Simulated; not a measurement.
ScF₃ (R32), one atom moved over a plane

Level of theory: DFT LDA, scalar-relativistic, plane waves, PAW. Cutoff 420 eV, Γ-centred 6×6×6 k-points, Gaussian smearing of 0.05 eV. No spin polarisation. Energies are free energies at this smearing, counted from the undisturbed cell; pressure is positive in compression.

Zero of the scan (as given, not relaxed at this level; it stands at -22.0 GPa, and it needn't be the usual structure):

```
Sc F
1.0
     2.83342    1.63587    2.33926
    -2.83342    1.63587    2.33926
     0.00000   -3.27175    2.33926
Sc F
1 3
Cartesian
  0.0000 0.0000 0.0000
  0.6375 -1.1042 3.5089
  0.6375 1.1042 3.5089
  -1.2750 0.0000 3.5089
```

Atom 2 (F) is moved by p along (1.000, 0.000, 0.000) and q along (0.000, 1.000, 0.000) (Å), all else fixed. Points are written (p, q). At -22 GPa the given cell is far from its own equilibrium, so these figures belong to a strongly strained crystal.

Energy above the undisturbed cell in eV/cell (a dash: not computed):

```csv
p \ q,-0.600,-0.300,0.000,0.300,0.600
-0.600,-1.36,-0.10,1.66,3.97,7.11
-0.300,-1.55,-0.59,0.64,2.23,4.73
0.000,-1.67,-0.92,0.00,1.24,3.39
0.300,-1.83,-1.31,-0.62,0.40,2.31
0.600,-2.10,-1.80,-1.33,-0.51,1.06
```

Pressure in GPa:

```
 p \ q  -0.600  -0.300  0.000  0.300  0.600
-0.600   -18.8   -19.1  -14.3   -5.0    8.6
-0.300   -20.3   -21.8  -19.7  -13.7   -1.8
 0.000   -21.5   -23.0  -22.0  -17.9   -7.9
 0.300   -21.7   -22.8  -22.5  -19.7  -11.4
 0.600   -19.7   -20.6  -21.1  -19.9  -14.3
```

Gap on the k-mesh in eV:

| p \ q | -0.600 | -0.300 | 0.000 | 0.300 | 0.600 |
| --- | --- | --- | --- | --- | --- |
| -0.600 | 2.37 | 1.96 | 0.90 | 0.07 | 0.00 |
| -0.300 | 2.28 | 2.05 | 1.61 | 0.89 | 0.37 |
| 0.000 | 2.11 | 1.95 | 1.88 | 1.32 | 0.26 |
| 0.300 | 2.03 | 1.96 | 1.97 | 1.70 | 0.61 |
| 0.600 | 2.19 | 2.19 | 2.20 | 2.13 | 1.14 |

Where the gap reads zero the k-mesh, chosen for the insulator, is on the coarse side.

Time and hardware: 25 of the runs behind this (LDA single point; inputs of 4 atoms) took 4.6 to 37 s of wall time each (median 29 s), on one thread of Arm Neoverse N1 or Arm Neoverse V2. Launch command: `dft run input.yaml --threads 1 --pin off --max-ram 2560MiB --backend cpu --events-out ev --progress --plain --runs-dir out`. The hosts were shared, so the times are rough. The program was a development build.
